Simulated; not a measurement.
# Fe2O3 (Hematite) (R-3c): further runs, part 2 of 3

Earlier steps stand in the parts before.

## (3) Band structure, PBEsol+U, collinear spin, ferromagnetic start

File input.yaml:

```yaml
crystal:
  lattice:
    - [2.519, 1.4543453281, 4.5906666667]
    - [-2.519, 1.4543453281, 4.5906666667]
    - [0.0, -2.9086906562, 4.5906666667]
  atoms:
    - { symbol: Fe, position: [0.3553, 0.3553, 0.3553], spin: 3.0 }
    - { symbol: Fe, position: [0.1447, 0.1447, 0.1447], spin: 3.0 }
    - { symbol: Fe, position: [0.6447, 0.6447, 0.6447], spin: 3.0 }
    - { symbol: Fe, position: [0.8553, 0.8553, 0.8553], spin: 3.0 }
    - { symbol: O, position: [0.5559, 0.25, 0.9441] }
    - { symbol: O, position: [0.25, 0.9441, 0.5559] }
    - { symbol: O, position: [0.9441, 0.5559, 0.25] }
    - { symbol: O, position: [0.4441, 0.75, 0.0559] }
    - { symbol: O, position: [0.75, 0.0559, 0.4441] }
    - { symbol: O, position: [0.0559, 0.4441, 0.75] }
hamiltonian:
  xc: pbesol
  pseudopotentials: { kind: paw }
  hubbard: { sites: [{ species: Fe, l: d, u_eff: 3.0 }] }
magnetization:
  spin_polarized: true
kpoints:
  mp_grid: { grid: [7, 7, 7] }
  band_path:
    path:
      - [[0.0, 0.0, 0.0], [0.5, 0.0, 0.0], [0.5, 0.2335768627, -0.2335768627]]
      - [[0.7664231373, 0.5, 0.2335768627], [0.5, 0.5, 0.5], [0.0, 0.0, 0.0], [0.3667884314, 0.0, -0.3667884314]]
      - [[0.6332115686, 0.3667884314, 0.0], [0.5, 0.5, 0.0], [0.6332115686, 0.6332115686, 0.2335768627], [0.5, 0.5, 0.5]]
      - [[0.5, 0.0, 0.0], [0.7664231373, 0.3667884314, 0.3667884314]]
    npoints: 10
scf:
  occupations: { method: fermi_dirac, width: 0.05 }
  n_extra_bands: 25
output:
  forces: true
  stress: true
  eigenvalues: true
  fatbands: false
  write_density: true
  write_potential: true
  elf: true
  volumetric_format: npy
```

Potentials or basis: built-in PAW.

On the command line:

```console
$ dft run input.yaml --threads 4 --pin off --max-ram 11264MiB --backend cpu --events-out ev --progress --plain --runs-dir out
```

What it wrote:

```text
Warning: RAYON_NUM_THREADS=4 ignored (pool sized by the plan → 4); use --threads N
Fe: projections on atomic orbitals take those of the free atom [Ne] 3s2 3p6 3d6 4s2, of charge +0.00 (hamiltonian.pseudopotentials.projection_atoms); the dataset's partial waves leave at most 1.1e-6 of an orbital's norm unspanned inside its sphere
O: projections on atomic orbitals take those of the free atom [He] 2s2 2p4, of charge +0.00 (hamiltonian.pseudopotentials.projection_atoms); the dataset's partial waves leave at most 1.9e-8 of an orbital's norm unspanned inside its sphere
scf.n_extra_bands = 25 over 50 filled bands (N_el = 100.0): the run solves 75 bands
Engine: dft, aarch64-unknown-linux-gnu
Pseudopotentials: kind: paw
Pseudopotential: Fe, paw, valence charge 16, recommended cutoff 420 eV (normal), Fe.paw
Pseudopotential: O, paw, valence charge 6, recommended cutoff 420 eV (normal), O.paw
Functional definition: PBEsol
  exchange = pbesol_x
[... 76 lines left out ...]
  atom   1  Fe     0.00000000     0.00000000    -0.14368327
  atom   2  Fe     0.00000000    -0.00000000     0.14368327
  atom   3  Fe     0.00000000    -0.00000000     0.14368327
  atom   4  Fe    -0.00000000     0.00000000    -0.14368327
  atom   5  O     -0.07585147    -0.13137860     0.00000000
  atom   6  O     -0.07585147     0.13137860    -0.00000000
  atom   7  O      0.15170294     0.00000000     0.00000000
  atom   8  O      0.07585147     0.13137860    -0.00000000
  atom   9  O      0.07585147    -0.13137860     0.00000000
  atom  10  O     -0.15170294     0.00000000     0.00000000
  max |Σ_I F_I| component: 2.78e-17 eV/Å
--- Stress (GPa, compression-positive) ---
        7.427925       0.000000       0.000000
        0.000000       7.427925      -0.000000
        0.000000      -0.000000       3.602943
  P = ⅓ Tr σ = 6.1529 GPa (61.529 kbar)
--- Band table (eV; the first three rows and the last of 88) ---
  k-point 0 ↑: bands = ["-79.9391", "-79.9367", "-79.9353", "-79.9330", "-46.0516", "-46.0516", "-46.0499", "-46.0496", "-46.0496", "-46.0436", "-46.0297", "-46.0297", "-46.0253", "-46.0253", "-46.0215", "-46.0210", "-8.3773", "-6.8374", "-6.8374", "-6.7846", "-6.7134", "-6.7134", "2.9462", "3.2826", "3.2826", "3.3278", "3.3278", "4.0169", "4.0169", "4.0724", "4.0744", "4.0744", "4.1568", "4.9073", "4.9073", "5.1261", "5.1914", "5.1914", "5.2685", "5.2685", "6.0381", "6.0381", "6.1332", "6.3352", "6.6355", "6.6355", "7.0288", "7.4479", "7.7290", "8.5110", "8.5110", "9.8117", "9.8117", "9.8215", "10.1487", "10.1487", "10.7106", "10.7106", "11.3521", "11.3521", "14.9872", "18.8406", "21.1001", "21.3502", "22.1357", "22.1357", "22.2447", "22.7662", "22.7662", "23.0603", "23.4912", "23.5134", "23.5134", "24.7053", "24.7053"]
  k-point 1 ↑: bands = ["-79.9389", "-79.9367", "-79.9355", "-79.9332", "-46.0528", "-46.0514", "-46.0505", "-46.0486", "-46.0476", "-46.0437", "-46.0300", "-46.0291", "-46.0271", "-46.0252", "-46.0216", "-46.0205", "-8.2978", "-6.8661", "-6.8368", "-6.8233", "-6.7351", "-6.7265", "2.9568", "3.2658", "3.2696", "3.4179", "3.4442", "3.8289", "3.9611", "3.9718", "4.0529", "4.1467", "4.3604", "4.7593", "4.8690", "5.0077", "5.1614", "5.1936", "5.2980", "5.3527", "5.7708", "5.9683", "6.2616", "6.3200", "6.5033", "7.0617", "7.1087", "7.7761", "7.8037", "8.5448", "8.6016", "9.4785", "9.6808", "9.6949", "10.1872", "10.2077", "10.7156", "10.7423", "11.1600", "11.2360", "15.4217", "19.1812", "20.7982", "20.8694", "21.4829", "21.7104", "22.6102", "22.6877", "23.3255", "23.3352", "23.5918", "23.7198", "23.7563", "24.8858", "25.0232"]
  k-point 2 ↑: bands = ["-79.9384", "-79.9366", "-79.9358", "-79.9338", "-46.0530", "-46.0519", "-46.0513", "-46.0458", "-46.0457", "-46.0440", "-46.0312", "-46.0305", "-46.0276", "-46.0251", "-46.0216", "-46.0201", "-8.0734", "-7.0628", "-6.8474", "-6.8368", "-6.7597", "-6.7561", "3.0100", "3.2770", "3.2835", "3.5210", "3.6117", "3.7300", "3.8561", "3.9056", "3.9885", "4.1719", "4.4876", "4.6559", "4.8149", "4.8741", "5.0575", "5.1701", "5.3138", "5.4115", "5.4520", "5.8093", "6.2791", "6.4925", "6.5991", "7.2615", "7.5256", "8.1125", "8.2421", "8.4095", "8.6435", "9.2322", "9.4427", "9.5685", "10.2076", "10.2945", "10.5988", "10.7600", "10.8752", "10.8792", "16.4543", "19.8870", "20.1123", "20.1725", "20.6375", "21.4960", "22.6139", "23.0173", "23.1218", "23.2810", "23.7821", "24.6391", "24.6722", "25.1718", "25.7503"]
  k-point 43 ↓: bands = ["-75.0018", "-75.0015", "-74.9973", "-74.9972", "-41.2335", "-41.2328", "-41.2273", "-41.2259", "-41.2213", "-41.2199", "-41.2069", "-41.2069", "-41.1958", "-41.1949", "-41.1924", "-41.1906", "-6.8917", "-6.7775", "-5.9358", "-5.8849", "-5.8105", "-5.7789", "5.6663", "5.7442", "6.1016", "6.2202", "6.5767", "6.6506", "6.6861", "6.8898", "7.1574", "7.2602", "7.4243", "7.4775", "8.5186", "8.6313", "8.8825", "9.0161", "9.1828", "9.3642", "12.1781", "12.2215", "12.2510", "12.2930", "12.4793", "12.5243", "12.6336", "12.6420", "12.7674", "12.8436", "12.9310", "13.0045", "13.4757", "13.5821", "13.7390", "13.8652", "14.1935", "14.3738", "14.6025", "14.6787", "18.7228", "18.9907", "22.1716", "22.4178", "22.7232", "23.1741", "23.4013", "23.9644", "24.0559", "24.2515", "25.4418", "25.6980", "25.8240", "26.1400", "26.2185"]
Occupation matrices written to <dir>
```

Wall time 44 s (4 threads of Arm Neoverse V2, shared host); peak memory 1.2 GiB.

What came out:

| Quantity | Value |
| --- | --- |
| Free energy | -21150.9970 eV |
| Pressure | 6.2 GPa |
| Largest force | 0.152 eV/Å |
| Band gap on the k mesh | 0.35 eV, indirect (least direct gap 0.65 eV) |
| Band gap along the path | 0.34 eV, indirect (least direct gap 0.65 eV) |
| Net moment | 20.00 μB per cell |
| Absolute moment | 20.00 μB per cell |
| Site moments | Fe +3.87; O +0.42 μB |

Forces in eV/Å, atoms in the order of the input:
```
Fe   0.000  0.000 -0.144
Fe   0.000  0.000  0.144
Fe   0.000  0.000  0.144
Fe   0.000  0.000 -0.144
O   -0.076 -0.131  0.000
O   -0.076  0.131  0.000
O    0.152  0.000  0.000
O    0.076  0.131  0.000
O    0.076 -0.131  0.000
O   -0.152  0.000  0.000
```

Levels at the corners of the path, in eV from the valence-band top:
Spin up:
| point | band 57 | band 58 | band 59 | band 60 | band 61 | band 62 | band 63 | band 64 |
| --- | --- | --- | --- | --- | --- | --- | --- | --- |
| Γ | -0.64 | -0.64 | 0.00 | 0.00 | 3.64 | 7.49 | 9.75 | 10.00 |
| L | -1.05 | -1.05 | -0.51 | -0.51 | 6.97 | 6.97 | 8.40 | 8.40 |
| B1 | -0.64 | -0.64 | -0.36 | -0.36 | 7.75 | 7.75 | 8.00 | 8.00 |
| B | -0.64 | -0.64 | -0.36 | -0.36 | 7.75 | 7.75 | 8.00 | 8.00 |
| Z | -0.45 | -0.45 | -0.45 | -0.45 | 6.27 | 6.27 | 10.26 | 10.26 |
| Γ | -0.64 | -0.64 | 0.00 | 0.00 | 3.64 | 7.49 | 9.75 | 10.00 |
| X | -0.90 | -0.53 | -0.38 | -0.28 | 7.56 | 7.60 | 7.64 | 8.96 |
| Q | -0.90 | -0.53 | -0.38 | -0.28 | 7.56 | 7.60 | 7.64 | 8.96 |
| F | -0.82 | -0.37 | -0.33 | -0.33 | 7.45 | 7.61 | 8.62 | 8.68 |
| P1 | -0.77 | -0.70 | -0.51 | -0.26 | 7.68 | 7.71 | 7.91 | 8.49 |
| Z | -0.45 | -0.45 | -0.45 | -0.45 | 6.27 | 6.27 | 10.26 | 10.26 |
| L | -1.05 | -1.05 | -0.51 | -0.51 | 6.97 | 6.97 | 8.40 | 8.40 |
| P | -0.77 | -0.70 | -0.51 | -0.26 | 7.68 | 7.71 | 7.91 | 8.49 |
Spin down:
```csv
point,band 36,band 37,band 38,band 39,band 40,band 41,band 42,band 43,band 44,band 45
Γ,-2.53,-2.53,-1.66,-1.66,-1.58,0.65,0.68,0.68,1.00,1.00
L,-2.93,-2.59,-2.59,-1.68,-1.68,0.51,0.51,1.09,1.09,1.34
B1,-2.87,-2.43,-2.43,-1.90,-1.90,0.51,0.51,0.88,0.88,1.20
B,-2.87,-2.43,-2.43,-1.90,-1.90,0.51,0.51,0.88,0.88,1.20
Z,-2.76,-2.22,-2.22,-2.22,-2.22,0.93,0.93,0.93,0.93,1.21
Γ,-2.53,-2.53,-1.66,-1.66,-1.58,0.65,0.68,0.68,1.00,1.00
X,-2.80,-2.57,-2.17,-2.11,-1.72,0.41,0.50,0.90,0.92,1.17
Q,-2.80,-2.57,-2.17,-2.11,-1.72,0.41,0.50,0.90,0.92,1.17
F,-2.55,-2.55,-2.48,-2.24,-1.81,0.58,0.59,0.76,0.76,1.07
P1,-2.81,-2.45,-2.32,-2.31,-1.81,0.55,0.61,0.75,0.98,1.22
Z,-2.76,-2.22,-2.22,-2.22,-2.22,0.93,0.93,0.93,0.93,1.21
L,-2.93,-2.59,-2.59,-1.68,-1.68,0.51,0.51,1.09,1.09,1.34
P,-2.81,-2.45,-2.32,-2.31,-1.81,0.55,0.61,0.75,0.98,1.22
```

Eigenvalues of the final occupation matrices:
| site | spin | trace | eigenvalues |
| --- | --- | --- | --- |
| site 1 | 1 | 4.98 | 0.99 0.99 1.00 1.00 1.00 |
| site 1 | 2 | 0.84 | 0.09 0.09 0.11 0.27 0.27 |
| site 2 | 1 | 4.98 | 0.99 0.99 1.00 1.00 1.00 |
| site 2 | 2 | 0.84 | 0.09 0.09 0.11 0.27 0.27 |
| site 3 | 1 | 4.98 | 0.99 0.99 1.00 1.00 1.00 |
| site 3 | 2 | 0.84 | 0.09 0.09 0.11 0.27 0.27 |
| site 4 | 1 | 4.98 | 0.99 0.99 1.00 1.00 1.00 |
| site 4 | 2 | 0.84 | 0.09 0.09 0.11 0.27 0.27 |

Caveat: the magnetic or orbital state may not be the lowest; the pressure holds a Pulay correction of +0.8 GPa for the finite cutoff; only a ferromagnetic start was run, and an antiferromagnetic order may lie lower in energy; the PAW data sets come from PBE, with cores solved anew for the run's functional, which leaves a small shift of forces and pressure.

## (4) Band structure, PBEsol+U, collinear spin, ferromagnetic start

input.yaml, as its differences from that of step 3:

```diff
@@ -19,3 +19,3 @@
   pseudopotentials: { kind: paw }
-  hubbard: { sites: [{ species: Fe, l: d, u_eff: 3.0 }] }
+  hubbard: { sites: [{ species: Fe, l: d, u_eff: 4.0 }] }
 magnetization:
@@ -38,3 +38,3 @@
   eigenvalues: true
-  fatbands: false
+  fatbands: true
   write_density: true
```

Potentials or basis: built-in PAW.

On the command line:

```console
$ dft run input.yaml --threads 4 --pin off --max-ram 11264MiB --backend cpu --events-out ev --progress --plain --runs-dir out
```

What it wrote:

```text
Warning: RAYON_NUM_THREADS=4 ignored (pool sized by the plan → 4); use --threads N
Fe: projections on atomic orbitals take those of the free atom [Ne] 3s2 3p6 3d6 4s2, of charge +0.00 (hamiltonian.pseudopotentials.projection_atoms); the dataset's partial waves leave at most 1.1e-6 of an orbital's norm unspanned inside its sphere
[... 101 lines left out ...]
  k-point 43 ↓: bands = ["-75.1582", "-75.1580", "-75.1538", "-75.1536", "-41.3842", "-41.3835", "-41.3763", "-41.3748", "-41.3702", "-41.3690", "-41.3578", "-41.3578", "-41.3450", "-41.3442", "-41.3417", "-41.3400", "-6.8539", "-6.7388", "-5.8884", "-5.8368", "-5.7568", "-5.7255", "5.7211", "5.7963", "6.1652", "6.2888", "6.6383", "6.7066", "6.7501", "6.9646", "7.2390", "7.3465", "7.5066", "7.5444", "8.5637", "8.6744", "8.9525", "9.0852", "9.2478", "9.4238", "12.4366", "12.4900", "12.4948", "12.5643", "12.7567", "12.8179", "12.8967", "12.9359", "13.0375", "13.1024", "13.1891", "13.2405", "13.6102", "13.7100", "13.8527", "13.9727", "14.3014", "14.4792", "14.7040", "14.7797", "18.7437", "19.0110", "22.1804", "22.4286", "22.7257", "23.1806", "23.3980", "23.9604", "24.0636", "24.2560", "25.4496", "25.7015", "25.8292", "26.1407", "26.2187"]
Occupation matrices written to <dir>
```

Run time: 48 s. Hardware: 4 threads of Arm Neoverse V2, shared host; peak memory 1.2 GiB.

Results:

```yaml
Free_energy: -21149.6704 eV
Pressure: 6.6 GPa
Largest_force: 0.208 eV/Å
Band_gap_on_the_k_mesh: 0.75 eV, indirect (least direct gap 1.05 eV)
Band_gap_along_the_path: 0.75 eV, indirect (least direct gap 1.04 eV)
Net_moment: 20.00 μB per cell
Absolute_moment: 20.00 μB per cell
Site_moments: Fe +3.90; O +0.40 μB
```

Forces on the atoms (eV/Å):
```
Fe   0.000  0.000 -0.192
Fe   0.000  0.000  0.192
Fe   0.000  0.000  0.192
Fe   0.000  0.000 -0.192
O   -0.104 -0.180  0.000
O   -0.104  0.180  0.000
O    0.208  0.000  0.000
O    0.104  0.180  0.000
O    0.104 -0.180  0.000
O   -0.208  0.000  0.000
```

Levels at the corners of the path, in eV from the valence-band top:
Spin up:
| point | band 58 | band 59 | band 60 | band 61 | band 62 | band 63 |
| --- | --- | --- | --- | --- | --- | --- |
| Γ | -0.64 | 0.00 | 0.00 | 3.75 | 7.59 | 9.86 |
| L | -1.03 | -0.48 | -0.48 | 7.09 | 7.09 | 8.49 |
| B1 | -0.63 | -0.35 | -0.35 | 7.87 | 7.87 | 8.12 |
| B | -0.63 | -0.35 | -0.35 | 7.87 | 7.87 | 8.12 |
| Z | -0.43 | -0.43 | -0.43 | 6.39 | 6.39 | 10.36 |
| Γ | -0.64 | 0.00 | 0.00 | 3.75 | 7.59 | 9.86 |
| X | -0.51 | -0.36 | -0.28 | 7.68 | 7.72 | 7.76 |
| Q | -0.51 | -0.36 | -0.28 | 7.68 | 7.72 | 7.76 |
| F | -0.35 | -0.34 | -0.31 | 7.58 | 7.72 | 8.73 |
| P1 | -0.67 | -0.51 | -0.26 | 7.81 | 7.84 | 8.03 |
| Z | -0.43 | -0.43 | -0.43 | 6.39 | 6.39 | 10.36 |
| L | -1.03 | -0.48 | -0.48 | 7.09 | 7.09 | 8.49 |
| P | -0.67 | -0.51 | -0.26 | 7.81 | 7.84 | 8.03 |
Spin down:
```csv
point,band 36,band 37,band 38,band 39,band 40,band 41,band 42,band 43,band 44,band 45
Γ,-2.36,-2.36,-1.50,-1.50,-1.39,1.05,1.05,1.05,1.36,1.36
L,-2.78,-2.41,-2.41,-1.51,-1.51,0.91,0.91,1.42,1.42,1.71
B1,-2.72,-2.27,-2.27,-1.74,-1.74,0.90,0.90,1.25,1.25,1.59
B,-2.72,-2.27,-2.27,-1.74,-1.74,0.90,0.90,1.25,1.25,1.59
Z,-2.63,-2.05,-2.05,-2.05,-2.05,1.30,1.30,1.30,1.30,1.61
Γ,-2.36,-2.36,-1.50,-1.50,-1.39,1.05,1.05,1.05,1.36,1.36
X,-2.62,-2.42,-2.01,-1.94,-1.56,0.81,0.89,1.27,1.29,1.54
Q,-2.62,-2.42,-2.01,-1.94,-1.56,0.81,0.89,1.27,1.29,1.54
F,-2.39,-2.39,-2.30,-2.08,-1.65,0.96,0.97,1.11,1.14,1.44
P1,-2.64,-2.30,-2.15,-2.13,-1.66,0.92,0.98,1.13,1.36,1.56
Z,-2.63,-2.05,-2.05,-2.05,-2.05,1.30,1.30,1.30,1.30,1.61
L,-2.78,-2.41,-2.41,-1.51,-1.51,0.91,0.91,1.42,1.42,1.71
P,-2.64,-2.30,-2.15,-2.13,-1.66,0.92,0.98,1.13,1.36,1.56
```

Eigenvalues of the final occupation matrices:
| site | spin | trace | eigenvalues |
| --- | --- | --- | --- |
| site 1 | 1 | 4.98 | 0.99 0.99 1.00 1.00 1.00 |
| site 1 | 2 | 0.80 | 0.08 0.08 0.10 0.27 0.27 |
| site 2 | 1 | 4.98 | 0.99 0.99 1.00 1.00 1.00 |
| site 2 | 2 | 0.80 | 0.08 0.08 0.10 0.27 0.27 |
| site 3 | 1 | 4.98 | 0.99 0.99 1.00 1.00 1.00 |
| site 3 | 2 | 0.80 | 0.08 0.08 0.10 0.27 0.27 |
| site 4 | 1 | 4.98 | 0.99 0.99 1.00 1.00 1.00 |
| site 4 | 2 | 0.80 | 0.08 0.08 0.10 0.27 0.27 |

Caveat: the magnetic or orbital state may not be the lowest; the pressure holds a Pulay correction of +0.8 GPa for the finite cutoff; only a ferromagnetic start was run, and an antiferromagnetic order may lie lower in energy; the PAW data sets come from PBE, with cores solved anew for the run's functional, which leaves a small shift of forces and pressure.

(Continued in part 3 of 3.)
